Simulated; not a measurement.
**Notes on YCuS₂**

```xyz
16
Lattice="13.4744 0.0000 0.0000 0.0000 3.9875 0.0000 0.0000 0.0000 6.3008" Properties=species:S:1:pos:R:3 pbc="T T T"
Cu    6.0163    0.9969    2.4693
Cu    0.7209    2.9907    5.6197
Cu   12.7536    0.9969    0.6811
Cu    7.4581    2.9907    3.8315
S     6.2292    0.9969    4.7867
S     0.5080    2.9907    1.6363
S    12.9665    0.9969    4.6645
S     7.2452    2.9907    1.5141
Y     1.8174    0.9969    3.1032
Y     4.9198    2.9907    6.2536
Y     8.5547    0.9969    0.0473
Y    11.6570    2.9907    3.1977
S     3.9534    0.9969    1.4555
S     2.7838    2.9907    4.6059
S    10.6906    0.9969    1.6949
S     9.5210    2.9907    4.8453
```

Level: PBE, no spin polarisation; 420 eV; 2×7×4 Γ-centred mesh; fermi-dirac occupations (width 0.1 eV); the program, fixed geometry.

(1) Is the cell too large or too small?

(2) Where is the largest force?

(3) Which orbitals make up the band edges?

(4) What is the band gap?

Origin: a database entry at a rescaled volume. Caveats: an odd or shifted mesh can miss the band edges, so this level's true gap may be smaller.

Answers

(1) The pressure is -0.5 GPa (compression positive), so with the atoms held at these fractions the cell would first shrink.

(2) The largest is on S5 (and as large on other atoms): 0.24 eV/Å, components (0.10, 0.00, -0.21). It makes 31° with the line to a nearest neighbour, Cu1 at 2.33 Å, pointing towards it.

(3) Within 0.7 eV of the edges, the states project mainly on Cu d (55 %) and S p (37 %) below the gap and on Y d (73 %) above it.

(4) The gap on the k mesh is 1.79 eV; the mesh may miss the band edges, so the true gap of this level can be smaller.

Cost: the run behind this (16 atoms in its input) took 2.4 min of wall time on one thread (processor not recorded). The program was a development build.
